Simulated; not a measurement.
The system is LaAg.

```
La Ag
1.0
     3.76000    0.00000    0.00000
     0.00000    3.76000    0.00000
     0.00000    0.00000    3.76000
La Ag
1 1
Direct
  0.50000 0.50000 0.50000
  0.00000 0.00000 0.00000
```

```yaml
Program: an electronic-structure code
Task: single point
Functional: PBEsol
Potentials_or_basis: all-electron LAPW, scalar-relativistic
Cutoff: 168 eV (chosen from the basis error)
Basis_error_allowed: 0.001 eV/atom
k_mesh: 7 × 7 × 7
Occupations: fermi-dirac, width 0.05 eV
Spin: no spin polarisation
```

On this cell: pressure -0.4 GPa; largest force zero by symmetry; band gap on the k mesh none (metal or under the smearing width).

The same run follows on a disturbed copy (atoms moved at random, drawn with an rms of 0.05 Å):

```xyz
2
Lattice="3.7600 0.0000 0.0000 0.0000 3.7600 0.0000 0.0000 0.0000 3.7600" Properties=species:S:1:pos:R:3 pbc="T T T"
La    1.8592    1.8333    1.8483
Ag    0.0077    0.0211    0.0184
```

Problem. What changes?

Solution. The energy (extrapolated to zero smearing) moves by +4.4 meV/atom; pressure -0.3 GPa; largest force 0.199 eV/Å; band gap on the k mesh none (metal or under the smearing width).

Forces on the atoms (eV/Å):
```
La   0.064  0.151  0.112
Ag  -0.064 -0.151 -0.112
```

Stress tensor (GPa, compression positive):
```
-0.26  0.05  0.03
 0.05 -0.29  0.08
 0.03  0.08 -0.27
```

Timing: of two timed runs behind this (PBEsol single point; inputs of 2 atoms), the shorter took 2.8 s of wall time and the longer 24 s, on 2 threads of Intel Xeon 6975P-C (Granite Rapids). Launch command: `dft run input.yaml --threads 2 --pin off --max-ram 6144MiB --backend cpu --events-out ev --progress --plain --runs-dir out`. The hosts were shared, and the program was a development build.
